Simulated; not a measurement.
LaSi3Ir:

```xyz
5
Lattice="-2.1390 2.1390 4.9150 2.1390 -2.1390 4.9150 2.1390 2.1390 -4.9150" Properties=species:S:1:pos:R:3 pbc="T T T"
Ir    0.0000    0.0000    6.4416
La    0.0000    0.0000    0.0000
Si    0.0000    0.0000    4.0421
Si    2.1390    0.0000    2.5705
Si    0.0000    2.1390    2.5705
```

```yaml
Program: an electronic-structure code
Task: relaxation of cell and atoms
Functional: BLYP
Potentials_or_basis: built-in PAW
Cutoff: "420 eV (not typed: the program's choice for these potentials)"
k_mesh: 9 × 9 × 9
Occupations: fermi-dirac, width 0.05 eV
Spin: no spin polarisation
```

At the start: volume 17.99 Å³/atom.

Q: How do energy, volume and symmetry change on relaxing?

A: It ends after 6 steps and the volume is 19.33 Å³/atom (+7.5 %); space group I4mm (No. 107, to 0.05 Å).

Step by step:
```csv
step,energy change (eV),largest force (eV/Å),volume (Å³)
1,0.0000,0.4294,89.95
2,-0.1611,0.3176,98.23
3,-0.1757,0.1324,96.84
4,-0.1771,0.0535,96.54
5,-0.1773,0.0049,96.66
6,-0.1790,0.0050,96.66
```

Final structure:
```yaml
crystal:
  lattice:
    - [-2.19416, 2.19416, 5.01917]
    - [2.19416, -2.19416, 5.01917]
    - [2.19416, 2.19416, -5.01917]
  atoms:
    - { symbol: Ir, position: [0.65566, 0.65566, 0.00000] }
    - { symbol: La, position: [0.99726, 0.99726, 0.00000] }
    - { symbol: Si, position: [0.41414, 0.41414, 0.00000] }
    - { symbol: Si, position: [0.26122, 0.76122, 0.50000] }
    - { symbol: Si, position: [0.76122, 0.26122, 0.50000] }
```

Caveat: the plane-wave basis is chosen anew once the cell has moved, so the energies of steps on either side of that aren't comparable; the PAW data sets come from PBE, with cores solved anew for the run's functional, which leaves a small shift of forces and pressure.

The BLYP cell relaxation behind this (5 atoms in its input) took 32 s of wall time on 2 threads of Intel Xeon 6975P-C (Granite Rapids), with a peak memory of 0.57 GiB. Launch command: `dft run input.yaml --threads 2 --pin off --max-ram 5632MiB --backend cpu --events-out ev --progress --plain --runs-dir out`. The host was shared, and the program was a development build.
